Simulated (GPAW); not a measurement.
Crystal: Ni3Pt.

```
Pt Ni
1.0
     3.62457    0.00000    0.00000
     0.00000    3.62457    0.00000
     0.00000    0.00000    3.62457
Pt Ni
1 3
Direct
  0.00000 0.00000 0.00000
  0.50000 0.50000 0.00000
  0.00000 0.50000 0.50000
  0.50000 0.00000 0.50000
```

The cell comes from a database or a generator and needn't be the stable form of this composition.

Base run:

- Program: GPAW 26.7.0
- Functional: PBEsol
- Potentials or basis: PAW data sets generated in the run's folder for this functional
- Cutoff: 600 eV
- Basis: pw
- k mesh: 6 × 6 × 6
- Occupations: fermi-dirac, width 0.05 eV
- Spin: collinear spin, ferromagnetic start
- Starting moments: [0.0, 1.0, 1.0, 1.0] μB
- Hubbard terms: Ni d U = 4 eV

Its results: pressure 3.2 GPa; net moment 2.94 μB per cell; site moments Pt +0.16; Ni +0.97 μB.

Task: After a change of settings the same cell gave: pressure -2.0 GPa; net moment 2.96 μB per cell; site moments Pt +0.30; Ni +0.95 μB. Which change was it?
A. hubbard terms from Ni d U = 4 eV to Ni d U = 3 eV
B. hubbard terms from Ni d U = 4 eV to none
C. hubbard terms from Ni d U = 4 eV to Ni d U = 8 eV

Result: A.

Caveats: the stock nickel data set gives pressures a few GPa off other programs; the U is typed as a test and isn't derived for this compound.

Wall times with 4 atoms in the input: PBEsol band structure, 2.3 min; PBEsol+U band structure (6 runs), 2.4 to 3.3 min each. They ran on one thread of AMD EPYC 9R45 (Zen 5). Each time covers all that its run computed. The hosts were shared with other jobs.
